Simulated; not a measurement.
Calculated ⁴³Ca NMR of the central transition for CaMg₂S₃O₁₂

Cell: a computed structure from the Materials Project (it need not be an observed phase), atoms as given.

```cif
data_CaMg2S3O12
_symmetry_space_group_name_H-M 'P6_3/m'
_symmetry_Int_Tables_number 176
_cell_length_a 8.4696
_cell_length_b 8.4696
_cell_length_c 7.4472
_cell_angle_alpha 90.000
_cell_angle_beta 90.000
_cell_angle_gamma 120.000
loop_
_atom_site_label
_atom_site_type_symbol
_atom_site_symmetry_multiplicity
_atom_site_Wyckoff_symbol
_atom_site_fract_x
_atom_site_fract_y
_atom_site_fract_z
Ca Ca 2 b 0.0000 0.0000 0.5000
Mg Mg 4 f 0.3333 0.6667 0.4528
S S 6 h 0.6701 0.6366 0.2500
O13 O 6 h 0.4802 0.6078 0.2500
O14 O 6 h 0.9633 0.8006 0.7500
O15 O 12 i 0.1423 0.7008 0.5858
```

One atom of each set is listed.

Level of theory: DFT, PBE, plane waves and PAW, scalar-relativistic, 420 eV cutoff, Γ-centred 3×3×3 k-points, Fermi–Dirac smearing 0.02 eV.

⁴³Ca has I = 7/2 and Q = -40.80 mb (Pyykkö 2018); at 23.5 T its Larmor frequency is ν₀ = 67.4 MHz. Only the quadrupole interaction is simulated: positions count from each site's isotropic chemical shift, and J coupling is left out, as are shift anisotropy and dipolar coupling, which fast spinning averages.

Q: Simulate the second-order pattern (fast magic-angle spinning, Gaussian broadening 0.07 kHz) of site Ca (6 O at 2.43 Å).

A: The calculation gives C_Q = 4.76 MHz and η = 0.00, so ν_Q = 0.340 MHz and the centre of gravity lies at -12.7 ppm (-0.859 kHz).

```json
{"offset (kHz)": "-2.232", "height": "0"}
{"offset (kHz)": "-2.166", "height": "1"}
{"offset (kHz)": "-2.101", "height": "4"}
{"offset (kHz)": "-2.035", "height": "5"}
{"offset (kHz)": "-1.969", "height": "5"}
{"offset (kHz)": "-1.903", "height": "5"}
{"offset (kHz)": "-1.838", "height": "5"}
{"offset (kHz)": "-1.772", "height": "5"}
{"offset (kHz)": "-1.706", "height": "5"}
{"offset (kHz)": "-1.641", "height": "6"}
{"offset (kHz)": "-1.575", "height": "6"}
{"offset (kHz)": "-1.509", "height": "6"}
{"offset (kHz)": "-1.443", "height": "6"}
{"offset (kHz)": "-1.378", "height": "31"}
{"offset (kHz)": "-1.312", "height": "78"}
{"offset (kHz)": "-1.246", "height": "54"}
{"offset (kHz)": "-1.180", "height": "43"}
{"offset (kHz)": "-1.115", "height": "38"}
{"offset (kHz)": "-1.049", "height": "36"}
{"offset (kHz)": "-0.983", "height": "34"}
{"offset (kHz)": "-0.918", "height": "34"}
{"offset (kHz)": "-0.852", "height": "34"}
{"offset (kHz)": "-0.786", "height": "34"}
{"offset (kHz)": "-0.720", "height": "35"}
{"offset (kHz)": "-0.655", "height": "37"}
{"offset (kHz)": "-0.589", "height": "40"}
{"offset (kHz)": "-0.523", "height": "44"}
{"offset (kHz)": "-0.457", "height": "52"}
{"offset (kHz)": "-0.392", "height": "72"}
{"offset (kHz)": "-0.326", "height": "100"}
{"offset (kHz)": "-0.260", "height": "23"}
{"offset (kHz)": "-0.194", "height": "0"}
```

An axis of threefold or higher order runs through Ca, so V_zz lies along it and η is zero.

The largest force is 0.3 eV/Å, so the atoms aren't at the calculated equilibrium and relaxing them would move these values.

Cost: the run behind this (36 atoms in its input) took 58 s (wall time) on one thread of Intel Xeon Platinum 8259CL (Skylake/Cascade Lake). Command: `dft run input.yaml --threads 1 --pin off --max-ram 2560MiB --backend cpu --events-out ev --progress --plain --runs-dir out`. The host was shared, so the time is rough. The program was a development build.
